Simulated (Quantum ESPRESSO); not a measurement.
# Nb (Im-3m) in Quantum ESPRESSO: notebook, part 2 of 2

Quantum ESPRESSO 7.5. The steps go on from the part before.

## (4) Single point, PBE+D3(BJ), 17.69 Å³/atom

Contents of pw.in:

```
&CONTROL
  calculation = 'scf'
  prefix = 'pwscf'
  outdir = './tmp'
  pseudo_dir = './pseudo'
  tprnfor = .true.
  tstress = .true.
  disk_io = 'nowf'
/
&SYSTEM
  ibrav = 0
  nat = 1
  ntyp = 1
  ecutwfc = 82
  nbnd = 12
  occupations = 'smearing'
  smearing = 'fd'
  degauss = 0.00367493
  vdw_corr = 'grimme-d3'
  dftd3_version = 4
/
&ELECTRONS
  conv_thr = 2d-10
  electron_maxstep = 120
  mixing_beta = 0.5
/
ATOMIC_SPECIES
Nb    92.9064 Nb.upf
CELL_PARAMETERS angstrom
  -1.6414614324    1.6414614324    1.6414614324
   1.6414614324   -1.6414614324    1.6414614324
   1.6414614324    1.6414614324   -1.6414614324
ATOMIC_POSITIONS crystal
Nb     0.0000000000    0.0000000000    0.0000000000
K_POINTS automatic
11 11 11 0 0 0
```

The run is started by

```bash
$ OMP_NUM_THREADS=1 pw.x -in pw.in > pw.out
```

Results (log left out):

- Free energy: -1695.5456 eV
- Pressure: -0.4 GPa
- Band gap on the k mesh: none (metal or under the smearing width)

Caveat: pairwise dispersion overbinds metals, which lowers pressure and volume.

## (5) Single point, PBE+D3(BJ), 18.06 Å³/atom

Changes to pw.in since step 4:

```diff
@@ -29,5 +29,5 @@
 CELL_PARAMETERS angstrom
-  -1.6414614324    1.6414614324    1.6414614324
-   1.6414614324   -1.6414614324    1.6414614324
-   1.6414614324    1.6414614324   -1.6414614324
+  -1.6527822138    1.6527822138    1.6527822138
+   1.6527822138   -1.6527822138    1.6527822138
+   1.6527822138    1.6527822138   -1.6527822138
 ATOMIC_POSITIONS crystal
```

The run is started by

```bash
$ OMP_NUM_THREADS=1 pw.x -in pw.in > pw.out
```

It converged, with:

* Free energy: -1695.5408 eV
* Pressure: -3.9 GPa
* Band gap on the k mesh: none (metal or under the smearing width)

Caveat: pairwise dispersion overbinds metals, which lowers pressure and volume.

## (6) Single point, PBE+D3(BJ), 18.43 Å³/atom

Changes to pw.in since step 5:

```diff
@@ -29,5 +29,5 @@
 CELL_PARAMETERS angstrom
-  -1.6527822138    1.6527822138    1.6527822138
-   1.6527822138   -1.6527822138    1.6527822138
-   1.6527822138    1.6527822138   -1.6527822138
+  -1.6639500000    1.6639500000    1.6639500000
+   1.6639500000   -1.6639500000    1.6639500000
+   1.6639500000    1.6639500000   -1.6639500000
 ATOMIC_POSITIONS crystal
```

Potentials or basis: PseudoDojo 0.4.1 SR PBE standard.

The run is started by

```bash
$ OMP_NUM_THREADS=1 pw.x -in pw.in > pw.out
```

The run converged. Its results:

```
Free energy            : -1695.5282 eV
Pressure               : -7.2 GPa
Band gap on the k mesh : none (metal or under the smearing width)
```

Caveat: pairwise dispersion overbinds metals, which lowers pressure and volume.

## (7) Single point, PBE+D3(BJ), 18.80 Å³/atom

Changes to pw.in since step 6:

```diff
@@ -29,5 +29,5 @@
 CELL_PARAMETERS angstrom
-  -1.6639500000    1.6639500000    1.6639500000
-   1.6639500000   -1.6639500000    1.6639500000
-   1.6639500000    1.6639500000   -1.6639500000
+  -1.6749698576    1.6749698576    1.6749698576
+   1.6749698576   -1.6749698576    1.6749698576
+   1.6749698576    1.6749698576   -1.6749698576
 ATOMIC_POSITIONS crystal
```

The run is started by

```bash
$ OMP_NUM_THREADS=1 pw.x -in pw.in > pw.out
```

It converged, with:

| Quantity | Value |
| --- | --- |
| Free energy | -1695.5083 eV |
| Pressure | -10.1 GPa |
| Band gap on the k mesh | none (metal or under the smearing width) |

Caveat: pairwise dispersion overbinds metals, which lowers pressure and volume.

## (8) Single point, PBE+D3(BJ), 19.17 Å³/atom

Changes to pw.in since step 7:

```diff
@@ -29,5 +29,5 @@
 CELL_PARAMETERS angstrom
-  -1.6749698576    1.6749698576    1.6749698576
-   1.6749698576   -1.6749698576    1.6749698576
-   1.6749698576    1.6749698576   -1.6749698576
+  -1.6858465900    1.6858465900    1.6858465900
+   1.6858465900   -1.6858465900    1.6858465900
+   1.6858465900    1.6858465900   -1.6858465900
 ATOMIC_POSITIONS crystal
```

The run is started by

```bash
$ OMP_NUM_THREADS=1 pw.x -in pw.in > pw.out
```

Results (log left out):

```yaml
Free_energy: -1695.4820 eV
Pressure: -12.8 GPa
Band_gap_on_the_k_mesh: none (metal or under the smearing width)
```

Caveat: pairwise dispersion overbinds metals, which lowers pressure and volume.

## (9) Single point, PBE+D3(BJ), 19.53 Å³/atom

Changes to pw.in since step 8:

```diff
@@ -29,5 +29,5 @@
 CELL_PARAMETERS angstrom
-  -1.6858465900    1.6858465900    1.6858465900
-   1.6858465900   -1.6858465900    1.6858465900
-   1.6858465900    1.6858465900   -1.6858465900
+  -1.6965847559    1.6965847559    1.6965847559
+   1.6965847559   -1.6965847559    1.6965847559
+   1.6965847559    1.6965847559   -1.6965847559
 ATOMIC_POSITIONS crystal
```

Potentials or basis: PseudoDojo 0.4.1 SR PBE standard.

The run is started by

```bash
$ OMP_NUM_THREADS=1 pw.x -in pw.in > pw.out
```

It converged, with:

```yaml
Free_energy: -1695.4497 eV
Pressure: -15.3 GPa
Band_gap_on_the_k_mesh: none (metal or under the smearing width)
```

Caveat: pairwise dispersion overbinds metals, which lowers pressure and volume.

## (10) Equation of state, PBE+D3(BJ)

Potentials or basis: PseudoDojo 0.4.1 SR PBE standard.

No new run: the results of the series are fitted here.

What came out:

* Equilibrium volume: 17.66 Å³/atom
* Bulk modulus: 179 GPa
* Pressure derivative of the bulk modulus: 3.3

Energy against volume, from the lowest point:
| volume (Å³/atom) | energy (meV/atom) |
| --- | --- |
| 17.322 | 3.67 |
| 17.691 | 0.00 |
| 18.060 | 4.84 |
| 18.428 | 17.47 |
| 18.797 | 37.30 |
| 19.165 | 63.68 |
| 19.534 | 95.98 |

## (11) Comparison with measurements

Step 10. Measured bulk modulus of Nb: 169 GPa (quoted in “Pressure effects on the electronic structure and superconductivity of (TaNb)0.67(HfZrTi)0.33 high entropy alloy”, 2019, arxiv:1910.08312). This calculation gives 179 GPa (+6.0 %). The fit is for a static lattice scaled at fixed shape and fixed fractional positions.
